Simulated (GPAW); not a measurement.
Runs of GPAW 26.7.0 on P. It takes space group Cmce (No. 64, orthorhombic). Conventional cell: a = 3.295 Å, b = 10.930 Å, c = 4.544 Å, α = 90.00°, β = 90.00°, γ = 90.00°. P (site symmetry m) is surrounded by 3 P at 2.20 to 2.25 Å. 

```tsv
task	level	potentials or basis	cell	k mesh	cutoff (eV)	eigensolver	optimizer	fmax	max steps	band path	grid spacing	mesh quality	gap on the mesh (eV)	pressure (GPa)	V0 of scaled cells (Å³/atom)	relaxed volume (Å³/atom)	B0 (GPa)	largest force (eV/Å)
equation of state	C09-vdW	GPAW PAW data sets (gpaw-data 1.2.1), pw	as given	5 × 5 × 4	600	-	-	-	-	-	-	coarse	-	-	20.60	-	75	-
equation of state	PBE	GPAW PAW data sets (gpaw-data 1.2.1), lcao:dzp	as given	5 × 5 × 4	-	-	-	-	-	-	0.18 Å	coarse	-	-	21.14	-	73	-
relaxation of cell and atoms	BLYP+D3(BJ)	PAW data sets generated in the run's folder for this functional, pw	relaxed	5 × 5 × 4	600	davidson	LBFGS	0.02 eV/Å	100	-	-	coarse	0.15	0.0	-	18.21	-	0.01
relaxation of cell and atoms	r2SCAN+D3(BJ)	GPAW PAW data sets (gpaw-data 1.2.1), pw	relaxed	5 × 5 × 4	600	-	LBFGS	0.02 eV/Å	40	-	-	coarse	0.38	0.1	-	19.30	-	0.01
equation of state	PBE	GPAW PAW data sets (gpaw-data 1.2.1), fd	as given	5 × 5 × 4	-	-	-	-	-	-	0.16 Å	coarse	-	-	(c)	-	71	-
band structure	C09-vdW	GPAW PAW data sets (gpaw-data 1.2.1), pw	as given	5 × 5 × 4	600	-	-	-	-	GXSRAZGYX1A1TY,ZT	-	coarse	-	-	-	-	-	0.53
equation of state	BEEF-vdW	GPAW PAW data sets (gpaw-data 1.2.1), pw	as given	5 × 5 × 4	600	-	-	-	-	-	-	coarse	-	-	21.18	-	69	-
wannier90	M06-L	GPAW PAW data sets (gpaw-data 1.2.1), pw	as given	8 × 8 × 6	600	-	-	-	-	GXSRAZGYX1A1TY,ZT	-	not flagged	0.24	-0.7	-	-	-	(a)
band structure	PBE	GPAW PAW data sets (gpaw-data 1.2.1), fd	as given	5 × 5 × 4	-	-	-	-	-	GXSRAZGYX1A1TY,ZT	0.16 Å	coarse	-	-	-	-	-	0.37
band structure	PBE	PAW data sets generated in the run's folder for this functional, pw	as given	5 × 5 × 4	600	-	-	-	-	GXSRAZGYX1A1TY,ZT	-	coarse	-	2.4	-	-	-	0.37
relaxation of cell and atoms	PBE+D3	GPAW PAW data sets (gpaw-data 1.2.1), pw	relaxed	5 × 5 × 4	600	-	BFGS	0.05 eV/Å	100	-	-	coarse	0.14	-0.1	-	(b)	-	0.04
relaxation of cell and atoms	SCAN+D3(BJ)	GPAW PAW data sets (gpaw-data 1.2.1), pw	relaxed	5 × 5 × 4	600	-	BFGS	0.02 eV/Å	60	-	-	coarse	0.50	-0.1	-	19.44	-	0.01
```

Alike in all rows: no spin polarisation; smearing fermi-dirac 0.05 eV.

Estimate the missing entries.

(a) 0.09; (b) 19.14; (c) 21.04.

Caveats: some runs use coarse meshes; the PAW data sets were made with another functional, which shifts forces and pressure a little (some runs); the cell was scaled at fixed shape and fractional positions, which overstates the stiffness of a crystal with free parameters, most of all of layers and chains (some runs); the real-space grid changes only in steps as the cell moves (some runs); an odd mesh through Γ misses points on the zone boundary, where band edges often lie (some runs); the real-space grid adds noise to forces (some runs); real-space grids are poor in so skewed a cell (some runs); the basis of atomic orbitals isn't converged, which shifts pressures, moduli and gaps (some runs).

Not every run made on this cell is shown here.

Run times: 12 timed runs behind this (inputs of 4 atoms) took 2.6 to 49 min of wall time each (median 8.4 min), on one thread of various AMD EPYC, Arm Neoverse and Intel Xeon processors. For example: PBE band structure (2 runs), 2.9 to 8.7 min each; BEEF-vdW equation of state, 6.4 min; C09-vdW band structure, 7.8 min; PBE+D3 cell relaxation, 8.2 min; BLYP+D3(BJ) cell relaxation, 14 min; r2SCAN+D3(BJ) cell relaxation, 32 min. The times give a sense of scale, and aren't a controlled comparison. The hosts were shared with other jobs, which can slow a run.
